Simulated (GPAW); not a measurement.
# Cu (Fm-3m) in GPAW: notebook

Aim: see how the results for Cu move with the level of theory and the settings. Levels: PBEint, BP86+D3, LDA, BLYP+D3. Tasks: equation of state, one-shot levels on a semilocal density.

Program: GPAW 26.7.0. These are calculated values, not measurements. Logs are shortened: lines on timing, memory, paths and dates and some standing lists are left out, and cuts for length are marked. The log counts tension as positive stress, the text compression.

**1. The crystal as given**

The structure is cubic, space group Fm-3m (No. 225). Conventional cell: a = 3.615 Å, b = 3.615 Å, c = 3.615 Å, α = 90.00°, β = 90.00°, γ = 90.00°. Around Cu (site symmetry m-3m) lie 12 Cu at 2.56 Å.

**2. Equation of state, PBEint**

The input, run.py:

```python
from ase.eos import EquationOfState
from ase.io import Trajectory
from ase.spacegroup import crystal
from ase.units import GPa
from gpaw import GPAW, PW, setup_paths

setup_paths.insert(0, '.')

# Cu 4a
atoms = crystal(['Cu'],
                basis=[[0.0, 0.0, 0.0]],
                spacegroup=225, setting=1,  # Fm-3m
                cellpar=[3.615, 3.615, 3.615, 90.0, 90.0, 90.0],
                primitive_cell=True)

traj = Trajectory('eos.traj', 'w')
volumes, energies = [], []
for x in [0.94, 0.96, 0.98, 1.0, 1.02, 1.04, 1.06]:
    a = atoms.copy()
    a.set_cell(atoms.cell * x**(1 / 3), scale_atoms=True)
    calc = GPAW(mode=PW(600),
                xc='GGA_X_PBEINT+GGA_C_PBEINT',
                kpts={'size': (13, 13, 13), 'gamma': True},
                occupations={'name': 'fermi-dirac', 'width': 0.05},
                nbands=14,
                convergence={'density': 1e-05, 'energy': 1e-05},
                maxiter=150,
                txt=f'eos-{x:.2f}.txt')
    a.calc = calc
    energies.append(a.get_potential_energy(force_consistent=True))
    volumes.append(a.get_volume())
    p = -a.get_stress()[:3].mean() / GPa
    calc.write(f'eos-{x:.2f}.gpw')
    traj.write(a)
    print(f'{x:.2f} {volumes[-1]:10.4f} A^3 {energies[-1]:14.6f} eV {p:9.3f} GPa', flush=True)

v0, e0, B = EquationOfState(volumes, energies, eos='birchmurnaghan').fit()
print(f'V0 = {v0:.4f} A^3, E0 = {e0:.6f} eV, B0 = {B / GPa:.2f} GPa')
```

Potentials or basis: PAW data sets generated in the run's folder for this functional, pw.

On the command line:

```
$ gpaw-setup -f GGA_X_PBEINT+GGA_C_PBEINT Cu
$ OMP_NUM_THREADS=1 python run.py
```

What it wrote:

```text
__  _  _
 | _ |_)|_||  |
 |__||  | ||/\| - 26.7.0

Input parameters:
  mode=PW(ecut=600.0),
  convergence={'density': 1e-05, 'energy': 1e-05},
  kpts=MonkhorstPack(size=(13, 13, 13), gamma=True),
  maxiter=150,
  nbands=14,
  occupations=Occupations(name='fermi-dirac', width=0.05),
  xc=XC(name='GGA_X_PBEINT+GGA_C_PBEINT')

Diagonalizing LCAO Hamiltonian
Converting LCAO to pw mode

       Cu

Atoms  # Å, Bohr magnetons
|   | symbol |        x |        y |        z |    initial magnetic moments |
|---|--------|----------|----------|----------|-----------------------------|
| 0 |     Cu | 0.000000 | 0.000000 | 0.000000 | ( 0.0000,  0.0000,  0.0000) |

Unit cell  # Å
| periodic |        x |        y |        z |  lengths |    angles |
|----------|----------|----------|----------|----------|-----------|
|      yes | 0.000000 | 1.770602 | 1.770602 | 2.504009 | 60.000000 |
|      yes | 1.770602 | 0.000000 | 1.770602 | 2.504009 | 60.000000 |
|      yes | 1.770602 | 1.770602 | 0.000000 | 2.504009 | 60.000000 |

Number of symmetries: 48
Symmetry operations  # r_c * U_cc + t_c -> r_c
|    | kind |            matrix            |
|----|------|------------------------------|
|  0 |  σ   |  1, 0, 0,  1, 0,-1,  1,-1, 0 |
|  1 |  C2  |  1, 0, 0,  1,-1, 0,  1, 0,-1 |
|  2 |  E   |  1, 0, 0,  0, 1, 0,  0, 0, 1 |
|  3 |  σ   |  1, 0, 0,  0, 0, 1,  0, 1, 0 |
|  4 |  C4  |  1, 0,-1,  1, 0, 0,  1,-1, 0 |
|  5 |  S6  |  1, 0,-1,  1,-1, 0,  1, 0, 0 |
|  6 |  σ   |  1, 0,-1,  0, 1,-1,  0, 0,-1 |
|  7 |  C3  |  1, 0,-1,  0, 0,-1,  0, 1,-1 |
|  8 |  S6  |  1,-1, 0,  1, 0, 0,  1, 0,-1 |
|  9 |  C4  |  1,-1, 0,  1, 0,-1,  1, 0, 0 |
| 10 |  C3  |  1,-1, 0,  0,-1, 1,  0,-1, 0 |
| 11 |  σ   |  1,-1, 0,  0,-1, 0,  0,-1, 1 |
| 12 |  σ   |  0, 1, 0,  1, 0, 0,  0, 0, 1 |
| 13 |  C4  |  0, 1, 0,  0, 1,-1, -1, 1, 0 |
| 14 |  C3  |  0, 1, 0,  0, 0, 1,  1, 0, 0 |
| 15 |  S6  |  0, 1, 0, -1, 1, 0,  0, 1,-1 |
| 16 |  C2  |  0, 1,-1,  1, 0,-1,  0, 0,-1 |
| 17 |  σ   |  0, 1,-1,  0, 1, 0, -1, 1, 0 |
| 18 |  S4  |  0, 1,-1,  0, 0,-1,  1, 0,-1 |
| 19 |  C4  |  0, 1,-1, -1, 1, 0,  0, 1, 0 |
| 20 |  C3  |  0, 0, 1,  1, 0, 0,  0, 1, 0 |
| 21 |  σ   |  0, 0, 1,  0, 1, 0,  1, 0, 0 |
| 22 |  S6  |  0, 0, 1,  0,-1, 1, -1, 0, 1 |
| 23 |  C4  |  0, 0, 1, -1, 0, 1,  0,-1, 1 |
| 24 |  S4  |  0, 0,-1,  1, 0,-1,  0, 1,-1 |
| 25 |  C3  |  0, 0,-1,  0, 1,-1,  1, 0,-1 |
| 26 |  C2  |  0, 0,-1,  0,-1, 0, -1, 0, 0 |
| 27 |  S6  |  0, 0,-1, -1, 0, 0,  0,-1, 0 |
| 28 |  S4  |  0,-1, 1,  1,-1, 0,  0,-1, 0 |
| 29 |  C4  |  0,-1, 1,  0, 0, 1, -1, 0, 1 |
| 30 |  C2  |  0,-1, 1,  0,-1, 0,  1,-1, 0 |
| 31 |  σ   |  0,-1, 1, -1, 0, 1,  0, 0, 1 |
| 32 |  C3  |  0,-1, 0,  1,-1, 0,  0,-1, 1 |
| 33 |  S6  |  0,-1, 0,  0, 0,-1, -1, 0, 0 |
| 34 |  S4  |  0,-1, 0,  0,-1, 1,  1,-1, 0 |
| 35 |  C2  |  0,-1, 0, -1, 0, 0,  0, 0,-1 |
| 36 |  C2  | -1, 1, 0,  0, 1, 0,  0, 1,-1 |
| 37 |  S6  | -1, 1, 0,  0, 1,-1,  0, 1, 0 |
| 38 |  S4  | -1, 1, 0, -1, 0, 1, -1, 0, 0 |
| 39 |  C3  | -1, 1, 0, -1, 0, 0, -1, 0, 1 |
| 40 |  S6  | -1, 0, 1,  0, 0, 1,  0,-1, 1 |
| 41 |  C2  | -1, 0, 1,  0,-1, 1,  0, 0, 1 |
| 42 |  C3  | -1, 0, 1, -1, 1, 0, -1, 0, 0 |
| 43 |  S4  | -1, 0, 1, -1, 0, 0, -1, 1, 0 |
| 44 |  C2  | -1, 0, 0,  0, 0,-1,  0,-1, 0 |
| 45 |  i   | -1, 0, 0,  0,-1, 0,  0, 0,-1 |
| 46 |  σ   | -1, 0, 0, -1, 1, 0, -1, 0, 1 |
| 47 |  C2  | -1, 0, 0, -1, 0, 1, -1, 1, 0 |

BZ-sampling:
  Number of BZ points: 2197
  Number of IBZ points: 84

  Monkhorst-Pack size: [13, 13, 13]
  Monkhorst-Pack shift: [0, 0, 0]

K-points  # in reciprocal-cell coordinates
|     |                                coordinates |     weight |
|-----|--------------------------------------------|------------|
|   0 | (  0.00000000,   0.00000000,   0.00000000) | 0.00045517 |
|   1 | (  0.07692308,   0.07692308,   0.00000000) | 0.00273100 |
|   2 | (  0.07692308,   0.07692308,   0.07692308) | 0.00364133 |
|   3 | (  0.15384615,   0.07692308,   0.07692308) | 0.00546199 |
|   4 | (  0.15384615,   0.15384615,   0.00000000) | 0.00273100 |
|   5 | (  0.15384615,   0.15384615,   0.07692308) | 0.01092399 |
|   6 | (  0.15384615,   0.15384615,   0.15384615) | 0.00364133 |
|   7 | (  0.23076923,   0.15384615,   0.07692308) | 0.01092399 |
|   8 | (  0.23076923,   0.15384615,   0.15384615) | 0.01092399 |
|   9 | (  0.23076923,   0.23076923,   0.00000000) | 0.00273100 |
| ... |                                            |            |
|  83 | (  0.46153846,   0.46153846,   0.46153846) | 0.00364133 |

Plane wave coefficients: 381
Cutoff: 600.0 eV

Spin-components: 1 (collinear spins)
Bands:           14
Projectors:      6
Spin-degeneracy: 2
Datatype:        complex128

Parallelization:
  kpt:    1
  domain: 1
  band:   1

Density:
  Valence electrons: 11.0
  Components: 1
  Grid points: [15 15 15]
  Charge: 0.0  # |e|

Potential:
  Grid points: [15 15 15]

species:
  Cu:
    name:    Copper
    Z:       29.0
    valence: 11
    core:    18
    charge:  0.0  # [|e|]
    compensation charges:
      type: gauss
      rc: 0.33  # [Å]
      lmax: 2
    cutoffs:
      filter: 2.06  # [Å]
      core: 2.43  # [Å]
    projectors
    | kind |    occ | energy [eV] | rcut [Å] |
    |------|--------|-------------|----------|
    |   4s |  1.000 |      -4.509 |    1.164 |
    |   4p |  0.000 |      -0.625 |    1.164 |
    |   3d | 10.000 |      -4.975 |    1.058 |
    |    s |        |      22.702 |    1.164 |
    |    p |        |      26.586 |    1.164 |
    |    d |        |      22.236 |    1.058 |

    Using partial waves for Cu as LCAO basis

Reference energy: -44986.177582  # eV

eigensolver:
  PPCG
  Converge bands: occupied
  niter=2

density mixing:
  MSR1-Mixer
  Pratt-step length: 0.05
  Maximum mixing coefficient: 0.75
  Old densities: 10
  SVD Regularization: 0.005
  Good broyden scale: 1.0
  Trust region scale: 1.0
  Backstep threshold: 4.0
  History deletion threshold: 6.0
  Fourier metric: weight=20.0, sigma=0.015

occupation numbers:
  Fermi-Dirac:
    width: 0.0500  # eV

poisson solver:
  ecut: 4800.0  # eV

xc functional:
  name: GGA_X_PBEINT+GGA_C_PBEINT with 2 nearest neighbor stencil

convergence criteria:
- Maximum integral of absolute [dens]ity change: 1e-05 electrons / valence electron
- Maximum [total energy] change in last 3 cyles: 1e-05 eV / valence electron
- Maximum integral of absolute [eigenst]ate change: 4e-08 eV^2 / valence electron
maximum number of iterations: 150

SCF iterations
|iter     | |      energy | eigst |  dens |
|---------|-|-------------|-------|-------|
|iter:   1| |   -5.050696 | -0.39 |       |
|iter:   2| |   -4.649440 | -3.03 | -0.87 |
|iter:   3| |   -4.001240 | -1.99 | -0.97 |
|iter:   4| |   -3.991813 | -3.76 | -1.82 |
|iter:   5| |   -3.985257 | -3.38 | -1.95 |
|iter:   6| |   -3.985277 | -6.38 | -3.48 |
|iter:   7| |   -3.985280c| -5.98 | -3.57 |
|iter:   8| |   -3.985279c| -8.70c| -4.40 |
|iter:   9| |   -3.985279c| -7.87c| -4.97 |
|iter:  10| |   -3.985279c| -8.94c| -5.66c|

Converged in 10 steps
Energy contributions relative to reference atoms: (reference = -44986.177582)

Energy contributions:
  Kinetic:         -13.072712
  Coulomb:          10.615024
  Zero:              0.069851
  External:          0.000000
  Xc:               -1.596065
  Entropy:          -0.002754
  Spinorbit:         0.000000
  ----------------------------
  Free energy:      -3.986656
  Extrapolated:     -3.985279

dipole moment: (-7.745106, -7.745106, -7.745106)  # |e|*Ang

Fermi level: 8.947
Eigenvalues  # (at kpt = [0.000, 0.000, 0.000])
| band index |      eig [eV] | occ [0-2] |
|------------|---------------|-----------|
|          0 |        -1.122 |     2.000 |
|          1 |         5.558 |     2.000 |
|          2 |         5.558 |     2.000 |
|          3 |         5.558 |     2.000 |
|          4 |         6.466 |     2.000 |
|          5 |         6.466 |     2.000 |
|          6 |        32.239 |     0.000 |
|          7 |        35.179 |     0.000 |
|          8 |        35.179 |     0.000 |
|          9 |        35.179 |     0.000 |
|         10 |        37.392 |     0.000 |
|         11 |        37.392 |     0.000 |
|         12 |        37.392 |     0.000 |
|         13 |        41.215 |     0.000 |

No gap
No difference between direct/indirect transitions

Stress tensor  # eV/Ang^3
|         x |         y |         z |
|-----------|-----------|-----------|
| -0.051373 |  0.000000 |  0.000000 |
|  0.000000 | -0.051373 | -0.000000 |
|  0.000000 | -0.000000 | -0.051373 |

# Writing to eos-0.94.gpw (mode='')
```

stdout:

```text
0.94    11.1018 A^3      -3.986656 eV     8.231 GPa
0.96    11.3380 A^3      -3.996176 eV     4.311 GPa
0.98    11.5742 A^3      -4.000237 eV     0.848 GPa
1.00    11.8104 A^3      -3.999464 eV    -2.212 GPa
1.02    12.0466 A^3      -3.994455 eV    -4.922 GPa
1.04    12.2828 A^3      -3.985677 eV    -7.314 GPa
1.06    12.5190 A^3      -3.973574 eV    -9.427 GPa
V0 = 11.6518 A^3, E0 = -4.000486 eV, B0 = 154.65 GPa
```

eos-0.96.txt:

```text
SCF iterations
|iter     | |      energy | eigst |  dens |
|---------|-|-------------|-------|-------|
|iter:   1| |   -5.054717 | -0.40 |       |
|iter:   2| |   -4.650428 | -3.02 | -0.87 |
|iter:   3| |   -4.010600 | -1.99 | -0.97 |
|iter:   4| |   -4.001368 | -3.82 | -1.81 |
|iter:   5| |   -3.994783 | -3.41 | -1.95 |
[... 37 lines left out ...]
|         10 |        36.749 |     0.000 |
|         11 |        36.749 |     0.000 |
|         12 |        36.749 |     0.000 |
|         13 |        40.571 |     0.000 |

No gap
No difference between direct/indirect transitions

Stress tensor  # eV/Ang^3
|         x |         y |         z |
|-----------|-----------|-----------|
| -0.026907 | -0.000000 | -0.000000 |
| -0.000000 | -0.026907 |  0.000000 |
| -0.000000 |  0.000000 | -0.026907 |

# Writing to eos-0.96.gpw (mode='')
```

It took 76 s on 1 thread of Arm Neoverse V1, shared host; peak memory 0.16 GiB.

Results:

| Quantity | Value |
| --- | --- |
| Equilibrium volume | 11.65 Å³/atom |
| Bulk modulus | 155 GPa |
| Pressure derivative of the bulk modulus | 5.1 |

Energy against volume, from the lowest point:
| volume (Å³/atom) | energy (meV/atom) |
| --- | --- |
| 11.102 | 13.58 |
| 11.338 | 4.06 |
| 11.574 | 0.00 |
| 11.810 | 0.77 |
| 12.047 | 5.78 |
| 12.283 | 14.56 |
| 12.519 | 26.66 |

Caveat: with these Cu and Au data sets, volumes or pressures lay over 1.5 % or 2 GPa off other programs in two to four cells of ten.

**3. Equation of state, BP86+D3**

The input, run.py:

```python
import spglib
from ase import Atoms
from ase.calculators.mixing import SumCalculator
from ase.eos import EquationOfState
from ase.io import Trajectory, read
from ase.units import GPa
from dftd3.ase import DFTD3
from gpaw import GPAW, PW, setup_paths

setup_paths.insert(0, '.')

atoms = read('Cu.cif')
cell, positions, numbers = spglib.find_primitive(
    (atoms.cell[:], atoms.get_scaled_positions(), atoms.numbers), symprec=1e-4)
atoms = Atoms(numbers, cell=cell, scaled_positions=positions, pbc=True)

traj = Trajectory('eos.traj', 'w')
volumes, energies = [], []
for x in [0.94, 0.96, 0.98, 1.0, 1.02, 1.04, 1.06]:
    a = atoms.copy()
    a.set_cell(atoms.cell * x**(1 / 3), scale_atoms=True)
    calc = GPAW(mode=PW(600),
                xc='GGA_X_B88+GGA_C_P86',
                kpts={'size': (13, 13, 13), 'gamma': True},
                occupations={'name': 'fermi-dirac', 'width': 0.05},
                nbands=14,
                convergence={'density': 1e-05, 'energy': 1e-05},
                maxiter=150,
                txt=f'eos-{x:.2f}.txt')
    a.calc = SumCalculator([calc, DFTD3(method='bp', damping='d3zero')])
    energies.append(a.get_potential_energy())
    volumes.append(a.get_volume())
    p = -a.get_stress()[:3].mean() / GPa
    calc.write(f'eos-{x:.2f}.gpw')
    traj.write(a)
    print(f'{x:.2f} {volumes[-1]:10.4f} A^3 {energies[-1]:14.6f} eV {p:9.3f} GPa', flush=True)

v0, e0, B = EquationOfState(volumes, energies, eos='birchmurnaghan').fit()
print(f'V0 = {v0:.4f} A^3, E0 = {e0:.6f} eV, B0 = {B / GPa:.2f} GPa')
```

The input, Cu.cif:

```cif
data_Cu
_cell_length_a 3.61500000
_cell_length_b 3.61500000
_cell_length_c 3.61500000
_cell_angle_alpha 90.00000000
_cell_angle_beta 90.00000000
_cell_angle_gamma 90.00000000
_space_group_name_H-M_alt 'Fm-3m'
_space_group_name_Hall '-F 4 2 3'
_space_group_IT_number 225
loop_
_space_group_symop_operation_xyz
'x,y,z'
'-x,-y,-z'
'-y,x,z'
'y,-x,-z'
'-x,-y,z'
'x,y,-z'
'y,-x,z'
'-y,x,-z'
'x,-y,-z'
'-x,y,z'
'-y,-x,-z'
'y,x,z'
'-x,y,-z'
'x,-y,z'
'y,x,-z'
'-y,-x,z'
'z,x,y'
'-z,-x,-y'
'z,-y,x'
'-z,y,-x'
'z,-x,-y'
'-z,x,y'
'z,y,-x'
'-z,-y,x'
'-z,x,-y'
'z,-x,y'
'-z,-y,-x'
'z,y,x'
'-z,-x,y'
'z,x,-y'
'-z,y,x'
'z,-y,-x'
'y,z,x'
'-y,-z,-x'
'x,z,-y'
'-x,-z,y'
'-y,z,-x'
'y,-z,x'
'-x,z,y'
'x,-z,-y'
'-y,-z,x'
'y,z,-x'
'-x,-z,-y'
'x,z,y'
'y,-z,-x'
'-y,z,x'
'x,-z,y'
'-x,z,-y'
'x,y+1/2,z+1/2'
'-x,-y+1/2,-z+1/2'
'-y,x+1/2,z+1/2'
[... 62 lines left out ...]
'-z+1/2,-x,-y+1/2'
'z+1/2,-y,x+1/2'
'-z+1/2,y,-x+1/2'
'z+1/2,-x,-y+1/2'
'-z+1/2,x,y+1/2'
'z+1/2,y,-x+1/2'
'-z+1/2,-y,x+1/2'
'-z+1/2,x,-y+1/2'
'z+1/2,-x,y+1/2'
'-z+1/2,-y,-x+1/2'
'z+1/2,y,x+1/2'
'-z+1/2,-x,y+1/2'
'z+1/2,x,-y+1/2'
'-z+1/2,y,x+1/2'
'z+1/2,-y,-x+1/2'
'y+1/2,z,x+1/2'
'-y+1/2,-z,-x+1/2'
'x+1/2,z,-y+1/2'
'-x+1/2,-z,y+1/2'
'-y+1/2,z,-x+1/2'
'y+1/2,-z,x+1/2'
'-x+1/2,z,y+1/2'
'x+1/2,-z,-y+1/2'
'-y+1/2,-z,x+1/2'
'y+1/2,z,-x+1/2'
'-x+1/2,-z,-y+1/2'
'x+1/2,z,y+1/2'
'y+1/2,-z,-x+1/2'
'-y+1/2,z,x+1/2'
'x+1/2,-z,y+1/2'
'-x+1/2,z,-y+1/2'
'x+1/2,y+1/2,z'
'-x+1/2,-y+1/2,-z'
'-y+1/2,x+1/2,z'
'y+1/2,-x+1/2,-z'
'-x+1/2,-y+1/2,z'
'x+1/2,y+1/2,-z'
'y+1/2,-x+1/2,z'
'-y+1/2,x+1/2,-z'
'x+1/2,-y+1/2,-z'
'-x+1/2,y+1/2,z'
'-y+1/2,-x+1/2,-z'
'y+1/2,x+1/2,z'
'-x+1/2,y+1/2,-z'
'x+1/2,-y+1/2,z'
'y+1/2,x+1/2,-z'
'-y+1/2,-x+1/2,z'
'z+1/2,x+1/2,y'
'-z+1/2,-x+1/2,-y'
'z+1/2,-y+1/2,x'
'-z+1/2,y+1/2,-x'
'z+1/2,-x+1/2,-y'
'-z+1/2,x+1/2,y'
'z+1/2,y+1/2,-x'
'-z+1/2,-y+1/2,x'
'-z+1/2,x+1/2,-y'
'z+1/2,-x+1/2,y'
'-z+1/2,-y+1/2,-x'
'z+1/2,y+1/2,x'
'-z+1/2,-x+1/2,y'
'z+1/2,x+1/2,-y'
'-z+1/2,y+1/2,x'
'z+1/2,-y+1/2,-x'
'y+1/2,z+1/2,x'
'-y+1/2,-z+1/2,-x'
'x+1/2,z+1/2,-y'
'-x+1/2,-z+1/2,y'
'-y+1/2,z+1/2,-x'
'y+1/2,-z+1/2,x'
'-x+1/2,z+1/2,y'
'x+1/2,-z+1/2,-y'
'-y+1/2,-z+1/2,x'
'y+1/2,z+1/2,-x'
'-x+1/2,-z+1/2,-y'
'x+1/2,z+1/2,y'
'y+1/2,-z+1/2,-x'
'-y+1/2,z+1/2,x'
'x+1/2,-z+1/2,y'
'-x+1/2,z+1/2,-y'
loop_
_atom_site_label
_atom_site_type_symbol
_atom_site_symmetry_multiplicity
_atom_site_Wyckoff_symbol
_atom_site_fract_x
_atom_site_fract_y
_atom_site_fract_z
_atom_site_occupancy
Cu1 Cu 4 a 0.0000000000 0.0000000000 0.0000000000 1
```

Potentials or basis: PAW data sets generated in the run's folder for this functional, pw.

On the command line:

```
$ gpaw-setup -f GGA_X_B88+GGA_C_P86 Cu
$ OMP_NUM_THREADS=1 python run.py
```

Run time: 74 s. Hardware: 1 thread of Arm Neoverse V1, shared host; peak memory 0.17 GiB.

The run converged. Its results:

| Quantity | Value |
| --- | --- |
| Equilibrium volume | 10.83 Å³/atom (rough: see the caveat) |
| Bulk modulus | 188 GPa (rough) |

Energy against volume, from the lowest point:
| volume (Å³/atom) | energy (meV/atom) |
| --- | --- |
| 11.102 | 0.00 |
| 11.338 | 8.98 |
| 11.574 | 22.53 |
| 11.810 | 40.08 |
| 12.047 | 61.12 |
| 12.283 | 85.21 |
| 12.519 | 111.97 |

Caveat: with these Cu and Au data sets, volumes or pressures lay over 1.5 % or 2 GPa off other programs in two to four cells of ten; the minimum lies near or beyond the end of the volumes run.

(Part 1 of 3 ends here.)
